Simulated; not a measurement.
## Electric field gradients in IrCl3

The cell is a computed structure from the Materials Project (it need not be an observed phase), taken as it stands.

```
Ir Cl
1.0
     3.56346   -4.95784    0.00000
     3.56346    4.95784    0.00000
    -3.52778    0.00000   10.50173
Ir Cl
4 12
Cartesian
  0.9113 -3.7173 6.1238
  2.6879 3.7173 4.3779
  2.6752 3.7173 0.8729
  0.9240 -3.7173 9.6288
  2.8984 1.2433 7.8819
  2.7776 -3.8399 0.7866
  0.8216 3.8399 9.7152
  2.5755 1.3583 0.7751
  1.0137 3.8399 6.0374
  -1.0632 1.2433 7.8707
  0.7007 -1.2433 2.6199
  4.6623 -1.2433 2.6310
  2.5855 -3.8399 4.4643
  1.0236 -1.3583 9.7267
  0.8116 -1.3583 6.0259
  2.7875 1.3583 4.4758
```

Atoms are numbered from 1 in the order listed; like atoms form one site, named after its first atom.

Method: Kohn–Sham DFT, r2SCAN, plane waves and PAW, scalar-relativistic, 500 eV cutoff, Γ-centred 5×5×3 k-points, Fermi–Dirac smearing 0.02 eV.

V_zz is the principal component of the electric field gradient with the largest magnitude, η = (V_xx − V_yy)/V_zz and C_Q = eQV_zz/h.

¹⁹³Ir: I = 3/2, Q = 751.0 mb; 35Cl: I = 3/2, Q = -81.12 mb. Nuclear quadrupole moments: year-2017 set (Pyykkö).

```tsv
site	atoms (order as listed)	first shell	V_zz (10²¹ V/m²)	η	C_Q (MHz)
Ir	1, 2, 3, 4	6 Cl at 2.36 Å	2.57	0.39	46.7
Cl5	5, 10, 11, 12	2 Ir at 2.36 Å, angle 96°	-22.5	0.43	44.1
Cl6	6, 7, 8, 9, 13, 14, …	2 Ir at 2.36 Å, angle 96°	-22.3	0.44	43.8
```

At Cl5 and Cl6 V_zz stands upright on the plane of its two bonds (within 1°) in each case.

Spin–orbit coupling is left out, which by the program's warning shifts gradients at and beside heavy atoms such as Ir by some per cent, and by up to a factor of two.

Hardware: 1 thread of Intel Xeon 6975P-C (Granite Rapids) (x86_64; 16 cores open to the job, memory cap 2.5 GiB, no GPU), a shared host with a load of 0.4 a core. Wall time 59 s, CPU time 59 s, peak memory 1.7 GiB.
